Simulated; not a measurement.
Calculated O-17 NMR of the central transition for LuH3O3

Cell: a Materials Project structure (computed, not necessarily an observed phase), atoms as given.

Space group P6_3/m (No. 176); a = 6.2256, c = 3.4634 Å, γ = 120.00°.

```csv
site,Wyckoff,site symmetry,x,y,z
Lu,2c,-6..,0.6667,0.3333,0.7500
H,6h,m..,0.8612,0.7229,0.2500
O,6h,m..,0.9151,0.6010,0.2500
```

One atom of each set is listed.

The numbers come from a DFT calculation (PBE, plane waves and PAW, scalar-relativistic, 420 eV cutoff, Γ-centred 5×5×7 k-points, Fermi–Dirac smearing 0.02 eV).

O-17 has I = 5/2 and Q = -25.58 mb (Pyykkö 2018); at 23.5 T its Larmor frequency is ν₀ = 135.7 MHz. Only the quadrupole interaction is simulated: positions count from each site's isotropic chemical shift, and J coupling is left out, as are shift anisotropy and dipolar coupling, which fast spinning averages.

(1) Simulate the second-order pattern (fast magic-angle spinning, Gaussian broadening 0.1 kHz) of site O (1 H at 0.97 Å; also 3 Lu at 2.36–2.43 Å).

## Answers

(1) The calculation gives C_Q = -7.49 MHz and η = 0.06, so ν_Q = 1.12 MHz and the centre of gravity lies at -18.3 ppm (-2.48 kHz).

| offset (kHz) | height |
| --- | --- |
| -6.427 | 0 |
| -6.169 | 3 |
| -5.911 | 5 |
| -5.652 | 5 |
| -5.394 | 5 |
| -5.136 | 5 |
| -4.878 | 6 |
| -4.619 | 6 |
| -4.361 | 6 |
| -4.103 | 10 |
| -3.845 | 75 |
| -3.586 | 56 |
| -3.328 | 43 |
| -3.070 | 38 |
| -2.812 | 36 |
| -2.554 | 36 |
| -2.295 | 36 |
| -2.037 | 38 |
| -1.779 | 41 |
| -1.521 | 47 |
| -1.262 | 60 |
| -1.004 | 100 |
| -0.746 | 28 |
| -0.488 | 0 |

At O V_zz points along its bond to H (within 4°).

Run time: the run behind this (14 atoms in its input) took 16 s of wall time on one thread of Arm Neoverse V2. The command was `dft run input.yaml --threads 1 --pin off --max-ram 2560MiB --backend cpu --events-out ev --progress --plain --runs-dir out`. The host was shared, and the program was a development build.
